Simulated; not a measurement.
A run of the program:

Contents of input.yaml:

```yaml
crystal:
  lattice:
    - [3.798949, 0.0, 0.0]
    - [0.0, 1.806697, 2.139481]
    - [0.0, -1.806697, 2.139481]
  atoms:
    - { symbol: Ti, position: [0.001842, 0.045291, 0.059441] }
    - { symbol: Si, position: [0.502962, 0.555854, 0.565625] }
kpoints:
  mp_grid: { grid: [7, 10, 10] }
scf:
  occupations: { method: fermi_dirac, width: 0.05 }
hamiltonian:
  xc: pbe
  pseudopotentials: { kind: all_electron, lapw: { basis_error: 0.001 } }
output:
  forces: true
  stress: true
  eigenvalues: true
  populations: true
```

Potentials or basis: all-electron LAPW, scalar-relativistic.

Launch:

```sh
$ dft run input.yaml --threads 1 --pin off --max-ram 3072MiB --backend cpu --events-out ev --progress --plain --runs-dir out
```

Hardware: 1 thread of Arm Neoverse N1 (shared host).

Problem. Estimate the wall time of this run.

Solution. Wall time 110 s on 1 thread of Arm Neoverse N1 (shared host), peak memory 0.58 GiB. Counts: scf iterations 7, plane waves 253, k points 352, bands 16.
